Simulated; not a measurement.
The elements of this relaxed crystal are hidden behind letters.

```
lattice vectors (Å)
   3.3978    0.0000    0.0000
  -1.6989    2.9425    0.0000
   0.0000    0.0000    3.4522
fractional positions
X 0.0000 0.0000 0.0000
Z 0.6667 0.3333 0.5000
```

Computed with an electronic-structure code, DFT PBE, scalar-relativistic, plane waves, PAW. Cutoff 420 eV, Γ-centred 18×18×16 mesh (2-atom cell), Gaussian smearing of 0.10 eV, no spin polarisation.

- Space group: P-6m2 (No. 187)
- Conventional cell: a = 3.398 Å, c = 3.452 Å
- Volume per atom: 17.26 Å³
- Density: 10.13 g/cm³
- Energy over the elements: −1.50 eV/atom
- Gap on the 18×18×16 mesh of the 2-atom cell: 0 eV (the bands overlap slightly)

Energies are uncorrected and count from the elements' standard states at the same level.

Question: X is a d-block element of period 6 and Z is a p-block element of period 3. Which elements are they?

Answer: X = Hf, Z = S, so the formula is HfS, here in the tungsten carbide type. Density times volume gives a mean mass of 10.13 × 17.26/1.6605 = 105.3 u per atom, and this set has 105.3 u. Hf is surrounded by 6 S at 2.61 Å; S has 6 Hf at 2.61 Å. Other sets within the hints have nearly the same mass, so mass alone doesn't settle it; this one was computed.

These runs have no spin–orbit coupling, which can matter for Hf. The zero gap may come from the functional, which often closes small gaps, or the cell may be a true semimetal. A structure relaxed within its symmetry needn't be a true minimum.

Wall-clock times with 2 atoms in the input, where recorded: PBE single point, 3.1 s; PBE cell relaxation, 2.3 min. They ran on one thread of Arm Neoverse V1. Launch command: `dft run input.yaml --threads 1 --pin off --max-ram 2560MiB --backend cpu --events-out ev --progress --plain --runs-dir out`. The times give a sense of scale, and aren't a controlled comparison. The hosts were shared, so the times are rough. The program was a development build.
